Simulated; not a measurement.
BaAs2Ru2:

```
CELL_PARAMETERS angstrom
-2.08560 2.08560 6.21246
2.08560 -2.08560 6.21246
2.08560 2.08560 -6.21246
ATOMIC_POSITIONS crystal
Ba 0.00000 0.00000 0.00000
Ru 0.25000 0.75000 0.50000
Ru 0.75000 0.25000 0.50000
As 0.34863 0.34863 0.00000
As 0.65137 0.65137 0.00000
```

The cell is a database's computed one.

```yaml
Program: an electronic-structure code
Task: relaxation of cell and atoms
Functional: PBE
Dispersion: D4
Potentials_or_basis: built-in PAW
Cutoff: "420 eV (not typed: the program's choice for these potentials)"
k_mesh: 9 × 9 × 9
Occupations: fermi-dirac, width 0.05 eV
Spin: no spin polarisation
```

At the start: volume 21.62 Å³/atom.

Question: Where does the relaxation end?

Answer: It ends after 6 steps and the volume is 20.95 Å³/atom (-3.1 %); space group I4/mmm (No. 139, to 0.05 Å).

The path:
| step | energy change (eV) | largest force (eV/Å) | volume (Å³) |
| --- | --- | --- | --- |
| 1 | 0.0000 | 0.3764 | 108.09 |
| 2 | -0.0232 | 0.2280 | 103.13 |
| 3 | -0.0351 | 0.0282 | 105.01 |
| 4 | -0.0355 | 0.0094 | 104.86 |
| 5 | -0.0357 | 0.0006 | 104.76 |
| 6 | -0.0351 | 0.0006 | 104.76 |

Final structure:
```
Ba Ru As
1.0
    -2.08066    2.08066    6.04955
     2.08066   -2.08066    6.04955
     2.08066    2.08066   -6.04955
Ba Ru As
1 2 2
Cartesian
  0.0000 0.0000 0.0000
  2.0807 0.0000 3.0248
  0.0000 2.0807 3.0248
  0.0000 0.0000 4.2690
  0.0000 0.0000 7.8301
```

Caveat: the plane-wave basis is chosen anew once the cell has moved, so the energies of steps on either side of that aren't comparable.

The PBE+D4 cell relaxation behind this (5 atoms in its input) took 29 s (wall time) on 2 threads of Intel Xeon 6975P-C (Granite Rapids), with a peak memory of 0.68 GiB. Launch command: `dft run input.yaml --threads 2 --pin off --max-ram 5632MiB --backend cpu --events-out ev --progress --plain --runs-dir out`. The host was shared, and the program was a development build.
